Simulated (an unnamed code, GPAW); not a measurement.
# TaTi: 3 runs at one level of theory

```xyz
2
Lattice="1.6329 -2.2975 0.0000 1.6329 2.2975 0.0000 0.0000 0.0000 4.6841" Properties=species:S:1:pos:R:3 pbc="T T T"
Ta    0.0000    0.0000    0.0000
Ti    1.6329    0.0000    2.3421
```

The cell comes from a database or a generator and needn't be the stable form of this composition.

Alike in all runs: task band structure; functional PBEsol; k mesh 10 × 10 × 6; occupations fermi-dirac, width 0.05 eV; no spin polarisation; no spin-orbit coupling. Pressure is positive in compression and, in plane waves, holds the error of the finite cutoff, which the unnamed code's Pulay term estimates and takes out.

```json
{"program and potentials": "GPAW, PAW data sets generated for this functional", "plane-wave cutoff (eV)": "600", "notes": "-", "band gap (eV)": "no gap", "pressure (GPa)": "-4.35"}
{"program and potentials": "unnamed code, all-electron LAPW, scalar-relativistic", "plane-wave cutoff (eV)": "-", "notes": "-", "band gap (eV)": "no gap", "pressure (GPa)": "-4.39"}
{"program and potentials": "unnamed code, PAW datasets made for the crystal", "plane-wave cutoff (eV)": "240", "notes": "-", "band gap (eV)": "no gap", "pressure (GPa)": "-4.38"}
```

None finds a gap. The pressure spans -4.39 (unnamed code, all-electron LAPW, scalar-relativistic) to -4.35 GPa (GPAW, PAW data sets generated for this functional), with all-electron results at -4.39.

The functional is the same throughout but for its coding, so the spread measures potentials, basis and numerics; runs on potential files found faulty are left out.

All three runs describe a metal under tension: at this volume PBEsol would contract the cell. The pressures lie so close together that the tension belongs to the functional and the chosen geometry, not to the treatment of the core or the basis. A probable origin is a cell relaxed with a functional that favours larger volumes, such as PBE.

The missing gap follows from electron counting. A group 5 and a group 4 atom together bring an odd number of valence electrons to the primitive cell, which doubly occupied bands cannot accommodate without leaving one partly filled. Chemically, the broad, overlapping d bands of Ta and Ti are less than half full, so mainly bonding states are occupied and cohesion is strong.

The atoms sit on a slightly distorted bcc lattice with alternating Ta and Ti layers, in keeping with tantalum's known role as a stabiliser of bcc titanium. The mean pressure doesn't show whether this layering or the distortion is favoured over other arrangements on the same lattice.

Wall-clock times with 2 atoms in the input: PBEsol band structure in the unnamed code (2 runs), 1.8 to 2.3 min each on one thread of Intel Xeon at 2.5 GHz (Skylake/Cascade Lake). The hosts were shared, so the times are rough. The unnamed code was a development build.
